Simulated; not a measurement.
**Response of Li3Sb to small distortions**

```
Li Sb
1.0
     0.00000    3.27950    3.27950
     3.27950    0.00000    3.27950
     3.27950    3.27950    0.00000
Li Sb
3 1
Direct
  0.50000 0.50000 0.50000
  0.25000 0.25000 0.25000
  0.75000 0.75000 0.75000
  0.00000 0.00000 0.00000
```

Atom numbers follow the list: Li1, Li2, Li3, Sb4.

The geometry is COD entry 1011380, unchecked; take it as a test cell. It is an old determination, and later ones may differ.

Spin–orbit coupling is left out, though it moves levels of the heavy atoms by tenths of an eV or more.

These are results of DFT, LDA, all-electron PAW with datasets made for the crystal, scalar-relativistic, not measurements.

Settings: a Γ-centred 11×11×11 k mesh, Fermi–Dirac smearing of 0.08 eV, cutoff 140 eV (chosen by the program for this cell), no spin polarisation.

The unchanged cell is at -2.59 GPa.

x, y and z are the Cartesian axes of the cell as listed; fractional coordinates follow a strain, and an engineering shear is twice the off-diagonal strain component.

Vzz stands for the principal value of largest size of the field-gradient tensor, whatever its axis.

Spin–orbit coupling is left out, which moves gradients at and beside heavy atoms by some per cent and at worst by a factor of two.

With equal xy, yz and zx engineering shear strains of -2 %: energy change +3 meV/atom; stress change (xx, yy, zz, yz, xz, xy) 0.05, 0.05, 0.05, 0.93, 0.93, 0.93 GPa, compression positive; change of the force on Li2 (-0.013, -0.013, -0.013) eV/Å; Vzz in 10²¹ V/m²: Li1 0 → 0.01 (η = 0.00), Li2 0 → -0.01 (η = 0.00), Sb4 0 → -3.97 (η = 0.00); gap on the k mesh 0.77 → 0.66 eV.

(1) With this change (equal xy, yz and zx engineering shear strains of -1 %), what becomes of the energy and stress and field gradients and gap?

With equal xy, yz and zx engineering shear strains of +1 %: energy change under 1 meV/atom; stress change (xx, yy, zz, yz, xz, xy) 0.01, 0.01, 0.01, -0.45, -0.45, -0.45 GPa, compression positive; Vzz in 10²¹ V/m²: Li1 0 → -0.01 (η = 0.00), Li2 0 → 0.01 (η = 0.00), Sb4 0 → 1.95 (η = 0.00); gap on the k mesh 0.77 → 0.74 eV.

(2) With this change (equal xy, yz and zx engineering shear strains of +2 %), what becomes of the energy and stress and forces and field gradients and gap?

## Answers

(1) Energy change under 1 meV/atom; stress change (xx, yy, zz, yz, xz, xy) 0.01, 0.01, 0.01, 0.46, 0.46, 0.46 GPa, compression positive; Vzz in 10²¹ V/m²: Li1 0 → 0.01 (η = 0.00), Li2 0 → -0.01 (η = 0.00), Sb4 0 → -1.97 (η = 0.00); gap on the k mesh 0.77 → 0.71 eV.

(2) Energy change +3 meV/atom; stress change (xx, yy, zz, yz, xz, xy) 0.04, 0.04, 0.04, -0.88, -0.88, -0.88 GPa, compression positive; change of the force on Li2 (0.019, 0.019, 0.019) eV/Å; Vzz in 10²¹ V/m²: Li1 0 → -0.01 (η = 0.00), Li2 0 → 0.01 (η = 0.00), Sb4 0 → 3.87 (η = 0.00); gap on the k mesh 0.77 → 0.71 eV.

Timing: 5 timed runs behind this (inputs of 4 atoms) needed 7.2 to 11 s of wall time each (median 10 s), on one thread of Arm Neoverse V2 or Intel Xeon 6975P-C (Granite Rapids). Launch command: `dft run input.yaml --threads 1 --pin off --max-ram 4096MiB --backend cpu --events-out ev --progress --plain --runs-dir out`. The hosts were shared with other jobs. The program was a development build.
